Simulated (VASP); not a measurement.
Wanted: the native input for a VASP 6.6.1 run.

- Task: electric field gradients
- Functional: PBE
- Potentials or basis: VASP PAW PBE potentials, release 64 (Mg, Zn, O)
- Cutoff: 520 eV
- k mesh: 4 × 4 × 5
- Occupations: fermi-dirac, width 0.02 eV
- Spin: no spin polarisation
- Dipole correction: no
- Further INCAR settings: LREAL = Auto; ALGO = Fast; EDIFF = 1e-08; NBANDS = 81

The structure of MgZn7O8 lies in POSCAR:

```
MgZn7O8
1.0
    6.4903883133      0.0000000000      0.0000000000
   -3.2451941567      5.6208411598      0.0000000000
    0.0000000000      0.0000000000      5.2022117000
Mg Zn O
1 7 8
Direct
    0.0000000000      0.0000000000      0.4993885500
    0.4992161450      0.9984322900      0.4976126900
    0.1667224200      0.8332775800      0.0002922300
    0.6665551600      0.8332775800      0.0002922300
    0.0015677100      0.5007838550      0.4976126900
    0.4992161450      0.5007838550      0.4976126900
    0.1667224200      0.3334448400      0.0002922300
    0.6666666667      0.3333333333      0.9983388700
    0.0000000000      0.0000000000      0.8786582600
    0.6666666667      0.3333333333      0.3800683800
    0.0003723800      0.5001861900      0.8795683200
    0.4998138100      0.5001861900      0.8795683200
    0.4998138100      0.9996276200      0.8795683200
    0.1656674800      0.8343325200      0.3810435200
    0.6686650400      0.8343325200      0.3810435200
    0.1656674800      0.3313349600      0.3810435200
```

The cell comes from a database or a generator and needn't be the stable form of this composition.

The input as run:

INCAR

```
PREC = Accurate
ENCUT = 520
EDIFF = 1E-8
ISMEAR = -1
SIGMA = 0.02
LREAL = Auto
LASPH = T
NELM = 100
ALGO = Fast
ISIF = 2
LWAVE = F
LCHARG = F
GGA = PE
LEFG = T
NBANDS = 81
```

KPOINTS

```
Automatic mesh
0
Gamma
  4 4 5
```

Potentials or basis: VASP PAW PBE potentials, release 64 (Mg, Zn, O).

Command:

```sh
$ cat potpaw_PBE.64/Mg/POTCAR potpaw_PBE.64/Zn/POTCAR potpaw_PBE.64/O/POTCAR > POTCAR
$ mpirun -np 1 vasp_std > vasp.out
```

Results of the run:

```
Pressure               : 5.9 GPa
Largest force          : 0.125 eV/Å
Band gap on the k mesh : 1.08 eV, direct
```

Wall time 4.5 min on 1 thread of AMD EPYC 9R45 96-Core Processor (Zen 5) (shared host), peak memory 0.35 GiB.
